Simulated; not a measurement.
# Bi: the effect of functional

Bi:

```
CELL_PARAMETERS angstrom
3.28099 0.00000 0.00000
0.00000 3.26404 0.00000
-0.08151 0.00000 6.52869
ATOMIC_POSITIONS crystal
Bi 0.54425 0.00000 0.74958
Bi 0.45575 0.00000 0.25042
```

This isn't the form of Bi at room conditions, which is rhombohedral.

The cell isn't the ideal one: volume scaled by 1.04.

Alike in all runs:

| Quantity | Value |
| --- | --- |
| Program | unnamed code |
| Task | single point |
| Potentials or basis | all-electron LAPW, scalar-relativistic |
| Cutoff | 182 eV (chosen from the basis error) |
| Basis error allowed | 0.001 eV/atom |
| k mesh | 8 × 8 × 4 |
| Occupations | fermi-dirac, width 0.05 eV |
| Spin | no spin polarisation |

Problem. One run gave: pressure -2.3 GPa; largest force 0.02 eV/Å. Which functional did it use?
A. r2SCAN
B. PBEsol
C. LDA

Solution. B.

```tsv
functional	pressure (GPa)	largest force (eV/Å)
LDA	-3.5	0.03
PBEsol	-2.3	0.02
r2SCAN	-0.9	0.03
```

Runs at the PBE level aren't shown here.

Wall times with 2 atoms in the input: LDA single point, 21 s; PBEsol single point, 21 s; r2SCAN single point, 25 s. They ran on one thread of Intel Xeon Platinum 8488C (Sapphire Rapids). The times give a sense of scale, and aren't a controlled comparison. The hosts were shared, and the program was a development build.
